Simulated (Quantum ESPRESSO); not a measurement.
**SiC (Moissanite 3C) in Quantum ESPRESSO: the effect of functional**

The system is SiC (Moissanite 3C).

```
Si C
1.0
     0.00000    2.17900    2.17900
     2.17900    0.00000    2.17900
     2.17900    2.17900    0.00000
Si C
1 1
Direct
  0.00000 0.00000 0.00000
  0.75000 0.75000 0.75000
```

Alike in all runs:

```yaml
Program: Quantum ESPRESSO 7.5
Task: dielectric tensor
Cutoff: 612 eV
Density_cutoff: 4898 eV
k_mesh: 8 × 8 × 8, shifted
Occupations: fermi-dirac, width 0.05 eV
Spin: no spin polarisation
```

```tsv
functional	potentials or basis	pressure (GPa)	dielectric constant (mean)
LDA	GBRV 1.5 LDA	?	?
PBEsol	GBRV 1.5 PBEsol	-0.2	7.04
WC	GBRV 1.5 PBE	1.0	7.05
BLYP	GBRV 1.5 PBE	8.8	6.67
AM05	GBRV 1.5 PBE	0.5	7.09
```

**Question.** What does the run with functional LDA give?

**Answer.** Pressure -4.5 GPa; dielectric constant 6.97 mean.

Caveats: the potentials were made for another functional, which shifts forces and pressure (some runs); the cell is more than 3 GPa from zero pressure, which shifts response properties (some runs).

Runs at the PBE level aren't shown here.

Cost: 5 timed runs behind this (inputs of 2 atoms) took 40 to 44 s of wall time each (median 41 s), on one thread of Arm Neoverse V1. The hosts were shared, so the times are rough.
